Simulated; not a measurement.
# DyAl (Pm-3m): single point with PBE

Aim: the single point of DyAl with PBE.

Everything below comes from runs of the program. Logs are shortened: lines on timing, memory, paths and dates and some standing lists are left out, and cuts for length are marked.

## Step 1: The structure

It takes space group Pm-3m (No. 221, cubic). The conventional cell has a = 3.584 Å, b = 3.584 Å, c = 3.584 Å, α = 90.00°, β = 90.00°, γ = 90.00°. Around Dy (site symmetry m-3m) lie 8 Al at 3.10 Å. Al (site symmetry m-3m) is surrounded by 8 Dy at 3.10 Å.

The cell comes from a database or a generator and needn't be the stable form of this composition.

## Step 2: Single point, PBE, collinear spin, ferromagnetic start

Contents of input.yaml:

```yaml
crystal:
  lattice:
    - [3.5835634, 0.0, 0.0]
    - [0.0, 3.5835634, 0.0]
    - [0.0, 0.0, 3.5835634]
  atoms:
    - { symbol: Dy, position: [0.5, 0.5, 0.5], spin: 6.5 }
    - { symbol: Al, position: [0.0, 0.0, 0.0] }
hamiltonian:
  xc: pbe
  pseudopotentials: { kind: paw }
magnetization:
  spin_polarized: true
kpoints:
  mp_grid: { grid: [8, 8, 8] }
scf:
  occupations: { method: fermi_dirac, width: 0.05 }
output:
  forces: true
  stress: true
  eigenvalues: true
```

Potentials or basis: built-in PAW.

Run with:

```
$ dft run input.yaml --threads 2 --pin off --max-ram 5120MiB --backend cpu --events-out ev --progress --plain --runs-dir out
```

Output:

```text
Warning: where an SCF of this run starts from atoms to list the orders of its open shells, Dy (site 0, from 0) starts with 4.54 μB on its 4f shell and 0.54 μB on its 5d shell, in the place of the 6.50 μB that the deck gives it: its open shells can hold no more by Hund's first rule. To start from spheres of the given moment, type scf.initial_density.shell_occupations: []
Warning: RAYON_NUM_THREADS=2 ignored (pool sized by the plan → 2); use --threads N
Engine: dft, aarch64-unknown-linux-gnu
Pseudopotentials: kind: paw
Pseudopotential: Dy, paw, valence charge 20, recommended cutoff 420 eV (normal), Dy.paw
Pseudopotential: Al, paw, valence charge 3, recommended cutoff 420 eV (normal), Al.paw
Functional definition: PBE
  parameter kappa = 0.804
  parameter beta = 0.06672455060314922
  exchange = pbe_x(kappa = kappa, mu = beta*pi^2/3)
  correlation = pbe_c(beta = beta)
Crystal: 2 atoms, lattice volume = 46.020 Å³
Basis set: ecut = 420 eV, 895 PW (Γ), exchange–correlation on 48×48×48 points (8 copies of the dense FFT grid, shifted against one another)
Bands: 19, of which v1, the nominal top of the filled ones, is band 12 counted from 1 (11 counted from 0)
Symmetry: 48 space group operations
Space group: Pm-3m (ITA 221), of the structure as read, at distance tolerance 3.6e-5 Å
Magnetic group: BNS 221.92 (UNI 1594), of the structure as read, at distance tolerance 3.6e-5 Å
k-points: 35 of 512
Non-local potential: Dy, projectors of the file, l = 0: 3, l = 1: 2, l = 2: 2, l = 3: 3
Non-local potential: Al, projectors of the file, l = 0: 2, l = 1: 2, l = 2: 1
PAW form: soft (Blöchl's): semilocal exchange-correlation on the pseudo side does not see the compensation charge
PAW one-centre angular grid: Dy, 590 points (default); XC on 64 Gauss nodes
PAW one-centre angular grid: Al, 110 points (default); XC on 64 Gauss nodes
Initial density: superposition of atomic densities (chi_scale 0.1, normalization cell)
Starting moments: Σ|m| = 6.5 μB on 1 of 2 sites
Initial wavefunctions: pseudopotential atomic-orbital guess
Functional: x = pbe(κ = 0.804, μ = 0.2195149727645171), c = pbe(β = 0.06672455060314922)
SCF iter   1: F=—  HF=-11144.705805 eV  |F-HF|=—  |Δ(HF+E_count)|=         —  Δρ=3.02e-2 (↑1.18e-2 ↓3.02e-2)  dr2=6.29e-1  dr2_m=6.08e-2  M=4.803 μB ∫|m|=4.824 μB  β_m=0.30  ethr=3.10e-3  ⟨swp⟩=6.0  Hψ=6759  notcnv=0
Mixer restart at iter 1: flushing history
preconditioner: auto → none  [metal: Δε(μ)=0.007 eV  Ē_g=10.536 eV  σ=0.050 eV  W_gap=0.03  n_scr=6 (ndim 8)  ℏωp=25.1 eV  f_vac=0.000  D(μ)=5.69/eV (n_scr^D=80)  sad-step TF]
SCF iter   2: F=—  HF=-11143.709290 eV  |F-HF|=—  |Δ(HF+E_count)|=   9.97e-1  Δρ=2.07e-2 (↑8.21e-3 ↓2.07e-2)  dr2=2.63e-1  dr2_m=4.53e-2  M=4.792 μB ∫|m|=4.817 μB  β_m=0.60  ethr=2.73e-3  ⟨swp⟩=2.1  Hψ=2485  notcnv=0  defer=3
SCF iter   3: F=—  HF=-11143.665251 eV  |F-HF|=—  |Δ(HF+E_count)|=   4.40e-2  Δρ=1.47e-2 (↑4.99e-3 ↓1.47e-2)  dr2=1.48e-1  dr2_m=1.03e-2  M=4.793 μB ∫|m|=4.836 μB  β_m=0.56  ethr=1.14e-3  ⟨swp⟩=2.9  Hψ=2482  notcnv=0  defer=4
SCF iter   4: F=—  HF=-11143.165902 eV  |F-HF|=—  |Δ(HF+E_count)|=   4.99e-1  Δρ=1.32e-3 (↑1.32e-3 ↓1.24e-3)  dr2=5.35e-4  dr2_m=4.81e-4  M=4.782 μB ∫|m|=4.831 μB  β_m=0.75  ethr=6.45e-4  ⟨swp⟩=3.0  Hψ=3125  notcnv=0  defer=4
SCF iter   5: F=—  HF=-11143.170947 eV  |F-HF|=—  |Δ(HF+E_count)|=         —  Δρ=1.67e-2 (↑4.67e-4 ↓1.67e-2)  dr2=2.08e-2  dr2_m=2.96e-2  M=4.822 μB ∫|m|=4.834 μB  β_m=0.75  ethr=2.33e-6  ⟨swp⟩=2.1  Hψ=2893  notcnv=0  defer=8
Mixer restart at iter 5: flushing history
SCF iter   6: F=—  HF=-11143.446192 eV  |F-HF|=—  |Δ(HF+E_count)|=         —  Δρ=2.63e-2 (↑3.53e-3 ↓2.63e-2)  dr2=3.25e-1  dr2_m=5.94e-2  M=4.983 μB ∫|m|=5.005 μB  β_m=0.75  ethr=2.33e-6  ⟨swp⟩=4.2  Hψ=4207  notcnv=0  defer=21
Mixer restart at iter 6: flushing history
SCF iter   7: F=—  HF=-11143.681832 eV  |F-HF|=—  |Δ(HF+E_count)|=         —  Δρ=3.38e-2 (↑1.83e-2 ↓3.38e-2)  dr2=1.23e0  dr2_m=2.74e-2  M=4.854 μB ∫|m|=4.865 μB  β_m=0.75  ethr=2.33e-6  ⟨swp⟩=4.8  Hψ=5674  notcnv=0  defer=24
Mixer restart at iter 7: flushing history
SCF iter   8: F=—  HF=-11144.680121 eV  |F-HF|=—  |Δ(HF+E_count)|=   9.98e-1  Δρ=4.64e-2 (↑4.45e-2 ↓4.64e-2)  dr2=3.81e0  dr2_m=1.81e-3  M=4.954 μB ∫|m|=4.966 μB  β_m=0.50  ethr=2.33e-6  ⟨swp⟩=5.3  Hψ=6815  notcnv=0  defer=29  recentre
[... 34 lines left out ...]
SCF iter  16: F=—  HF=-11143.591346 eV  |F-HF|=—  |Δ(HF+E_count)|=   2.73e-2  Δρ=1.07e-2 (↑7.36e-3 ↓1.07e-2)  dr2=1.43e-1  dr2_m=1.36e-3  M=4.738 μB ∫|m|=4.844 μB  β_m=0.56  ethr=8.93e-5  ⟨swp⟩=4.0  Hψ=7760  notcnv=0  defer=77  recentre
SCF iter  17: F=—  HF=-11143.553957 eV  |F-HF|=—  |Δ(HF+E_count)|=   3.74e-2  Δρ=6.48e-4 (↑4.53e-4 ↓6.48e-4)  dr2=2.52e-5  dr2_m=1.11e-4  M=4.725 μB ∫|m|=4.825 μB  β_m=0.79  ethr=8.93e-5  ⟨swp⟩=3.2  Hψ=6724  notcnv=0  defer=58
SCF iter  18: F=—  HF=-11143.554843 eV  |F-HF|=—  |Δ(HF+E_count)|=         —  Δρ=7.10e-4 (↑9.05e-5 ↓7.10e-4)  dr2=1.98e-4  dr2_m=6.06e-5  M=4.732 μB ∫|m|=4.832 μB  ethr=1.09e-7  ⟨swp⟩=2.9  Hψ=5565  notcnv=0  defer=57
Mixer restart at iter 18: flushing history
SCF iter  19: F=—  HF=-11143.597158 eV  |F-HF|=—  |Δ(HF+E_count)|=         —  Δρ=2.31e-5 (↑3.05e-6 ↓2.31e-5)  dr2=3.71e-8  dr2_m=5.83e-8  M=4.702 μB ∫|m|=4.796 μB  β_m=0.79  ethr=1.53e-9  ⟨swp⟩=5.2  Hψ=10920  notcnv=0  defer=51
SCF iter  20: F=—  HF=-11143.597159 eV  |F-HF|=—  |Δ(HF+E_count)|=   1.08e-6  Δρ=2.09e-5 (↑1.82e-6 ↓2.09e-5)  dr2=3.04e-8  dr2_m=4.75e-8  M=4.702 μB ∫|m|=4.796 μB  β_m=0.55  ethr=1.61e-10  ⟨swp⟩=2.2  Hψ=4848  notcnv=0  defer=49
SCF iter  21: F=—  HF=-11143.597161 eV  |F-HF|=—  |Δ(HF+E_count)|=   1.23e-6  Δρ=1.58e-5 (↑4.12e-6 ↓1.58e-5)  dr2=3.89e-8  dr2_m=2.59e-8  M=4.702 μB ∫|m|=4.796 μB  β_m=0.37  ethr=1.32e-10  ⟨swp⟩=2.5  Hψ=4594  notcnv=0  defer=49
SCF iter  22: F=—  HF=-11143.597162 eV  |F-HF|=—  |Δ(HF+E_count)|=   9.61e-7  Δρ=1.37e-5 (↑6.52e-6 ↓1.37e-5)  dr2=1.27e-7  dr2_m=1.13e-8  M=4.702 μB ∫|m|=4.796 μB  β_m=0.58  ethr=1.32e-10  ⟨swp⟩=3.2  Hψ=4971  notcnv=0  defer=49
SCF iter  23: F=—  HF=-11143.597162 eV  |F-HF|=—  |Δ(HF+E_count)|=   5.40e-7  Δρ=5.48e-6 (↑2.07e-6 ↓5.48e-6)  dr2=4.12e-9  dr2_m=3.27e-9  M=4.702 μB ∫|m|=4.796 μB  β_m=0.79  ethr=1.32e-10  ⟨swp⟩=3.1  Hψ=5149  notcnv=0  defer=49
SCF iter  24: F=-11143.597162 eV  HF=-11143.597162 eV  |F-HF|=2.41e-8  |Δ(HF+E_count)|=   2.33e-8  Δρ=1.07e-5 (↑8.35e-7 ↓1.07e-5)  dr2=2.45e-8  dr2_m=1.30e-8  M=4.702 μB ∫|m|=4.796 μB  ethr=1.79e-11  ⟨swp⟩=4.4  Hψ=9400  notcnv=0
SCF 2 converged in 24 iterations: F = -11143.597162 eV  dr2 = 2.45e-8
Symmetry: 4 space group operations
k-points: 150 of 512
Initial density: read from a saved state, or passed on in memory by an earlier SCF of this step, an earlier step, the calling program or the single point that the run made first
Starting moments: Σ|m| = 6.5 μB on 1 of 2 sites; this step starts from the density that it was given
Initial wavefunctions: those read from a saved state, or passed on in memory by an earlier step or the calling program
iter 1 solved again at ethr=1.07e-10 eV; its pass at ethr=4.35e-6 eV (dr2=2.45e-8 eV) is discarded
SCF iter   1: F=—  HF=-11143.597162 eV  |F-HF|=—  |Δ(HF+E_count)|=         —  Δρ=1.07e-5 (↑8.36e-7 ↓1.07e-5)  dr2=2.45e-8  dr2_m=1.30e-8  M=4.702 μB ∫|m|=4.796 μB  ethr=1.07e-10  ⟨swp⟩=1.0  Hψ=34559  notcnv=0
preconditioner: auto → none  [metal: Δε(μ)=0.003 eV  Ē_g=10.737 eV  σ=0.050 eV  W_gap=0.02  n_scr=6 (ndim 8)  ℏωp=25.1 eV  f_vac=0.000  D(μ)=8.73/eV (n_scr^D=170)]
SCF iter   2: F=—  HF=-11143.596999 eV  |F-HF|=—  |Δ(HF+E_count)|=   1.63e-4  Δρ=2.57e-4 (↑5.80e-5 ↓2.57e-4)  dr2=2.60e-5  dr2_m=6.28e-6  M=4.701 μB ∫|m|=4.794 μB  ethr=4.35e-6  ⟨swp⟩=1.8  Hψ=30388  notcnv=0
SCF iter   3: F=—  HF=-11143.597155 eV  |F-HF|=—  |Δ(HF+E_count)|=   1.56e-4  Δρ=1.08e-4 (↑1.12e-5 ↓1.08e-4)  dr2=4.58e-6  dr2_m=1.06e-6  M=4.702 μB ∫|m|=4.796 μB  ethr=3.28e-7  ⟨swp⟩=1.0  Hψ=12658  notcnv=0
SCF iter   4: F=—  HF=-11143.597161 eV  |F-HF|=—  |Δ(HF+E_count)|=   6.39e-6  Δρ=1.60e-5 (↑1.65e-6 ↓1.60e-5)  dr2=7.72e-8  dr2_m=2.27e-8  M=4.702 μB ∫|m|=4.796 μB  ethr=4.35e-10  ⟨swp⟩=2.0  Hψ=15504  notcnv=0
SCF iter   5: F=-11143.597162 eV  HF=-11143.597162 eV  |F-HF|=4.53e-10  |Δ(HF+E_count)|=   7.70e-7  Δρ=8.73e-7 (↑5.17e-7 ↓8.73e-7)  dr2=3.37e-10  dr2_m=7.75e-11  M=4.702 μB ∫|m|=4.796 μB  ethr=4.35e-10  ⟨swp⟩=1.9  Hψ=13903  notcnv=0
an SCF along what the orbitals of the run's state read of its open shells (or to have them read: on a GPU, or by another smearing), with 44 of the crystal's symmetry operations given up (150 k-points in place of 35), reached no lower state that the run goes on to. This is no proof of a minimum
SCF converged after 24 iterations
Magnetization: 4.7020 μB (13.8510 up, 9.1490 down)
Absolute magnetization: 4.7949 μB (∫|ρ↑−ρ↓|, with the PAW one-centre terms)
Spin contamination: 0.0548 ħ² per cell (⟨S²⟩ above its minimum at these occupations)
Per-site moments (μB) at R_I (Å): [(4.681599035178875, 1.2801759879447558), (-0.03968252570563263, 1.2801759879447558)]
Free energy (F): -11143.597162 eV
Harris-Foulkes:  -11143.597162 eV  (|F-HF|=2.41e-8)
Internal energy: -11143.528143 eV  (E = F + TS)
E sigma→0 (E₀):  -11143.562652 eV
Entropy (-TS):   -0.069020 eV (-34.510 meV/atom)
Fermi energy:    11.122040 eV
--- Per-component energies (eV) ---
  E_band       = -3.976865
  E_kinetic    = 391.044715
  E_local      = -3786.269217  (includes V_loc(G=0)·N_el)
  E_nonlocal   = 784.170398
  E_hartree    = 1592.225098
  E_xc         = -223.327759
  E_vxc        = -240.019182  (∫ρ·V_xc dr)
  E_paw        = -7376.531561  (= ΣΔE_a)
  E_vpaw       = -337.343364  (= ΣTr[D̂ρ^β])
  E_aug_tail   = -0.000005  (compensation charges beyond the density's cutoff)
  E_ewald      = -2524.839810
  E_smearing   = -0.069020  (= −TS)
  E_closure    = 0.000000  (closes the sum)
  Σ components = -11143.597162   (vs F -11143.597162, Δ=0.00e0)
--- Forces (eV/Å), atoms counted from 1 ---
  atom   1  Dy     0.00000000    -0.00000000    -0.00000000
  atom   2  Al    -0.00000000     0.00000000     0.00000000
  max |Σ_I F_I| component: 1.68e-29 eV/Å
--- Stress (GPa, compression-positive) ---
        2.270340      -0.081699      -0.081699
       -0.081699       2.270340      -0.081699
       -0.081699      -0.081699       2.270340
  P = ⅓ Tr σ = 2.2703 GPa (22.703 kbar)
--- Band table (eV; the first three rows and the last of 130) ---
  k-point 0 ↑: bands = ["-35.6430", "-11.3876", "-11.3456", "-11.3456", "3.4883", "7.7301", "7.7593", "7.7593", "7.7894", "8.4014", "8.4014", "8.5887", "10.6513", "10.6513", "14.8710", "14.8822", "14.8822", "15.7766", "15.8113"]
  k-point 1 ↑: bands = ["-35.6404", "-11.4246", "-11.3615", "-11.3404", "3.7230", "7.7287", "7.7573", "7.7594", "7.7906", "8.3975", "8.4036", "8.5857", "10.5029", "10.7817", "14.0968", "14.1065", "14.5284", "15.8724", "16.6199"]
  k-point 2 ↑: bands = ["-35.6343", "-11.5567", "-11.3540", "-11.3278", "4.3888", "7.7252", "7.7465", "7.7599", "7.8014", "8.3884", "8.4104", "8.5796", "9.6846", "11.1348", "13.1763", "13.1843", "14.7973", "16.0587", "17.7684"]
  k-point 64 ↓: bands = ["-33.5306", "-10.1962", "-10.1698", "-10.1698", "8.8080", "8.8167", "8.8167", "9.3452", "11.0594", "11.0594", "11.4717", "12.1190", "12.1583", "12.1583", "12.1873", "15.7450", "15.7450", "15.7531", "18.8509"]
```

Run time: 44 s. Hardware: 2 threads of Arm Neoverse V2, shared host; peak memory 0.84 GiB.

Results:

```
Free energy            : -11143.5972 eV
Pressure               : 2.3 GPa
Band gap on the k mesh : none (metal or under the smearing width)
Net moment             : 4.70 μB per cell
Absolute moment        : 4.79 μB per cell
Site moments           : Dy +4.68; Al -0.04 μB
```

Stress tensor (GPa, compression positive):
```
 2.27 -0.08 -0.08
-0.08  2.27 -0.08
-0.08 -0.08  2.27
```

Caveat: the magnetic or orbital state may not be the lowest; spin-orbit coupling is left out, which moves the levels of the heavy elements; without U or exact exchange the f levels are misplaced, which can close gaps and shift moments and volumes. The state reached can hang on the start; a lower one may exist.
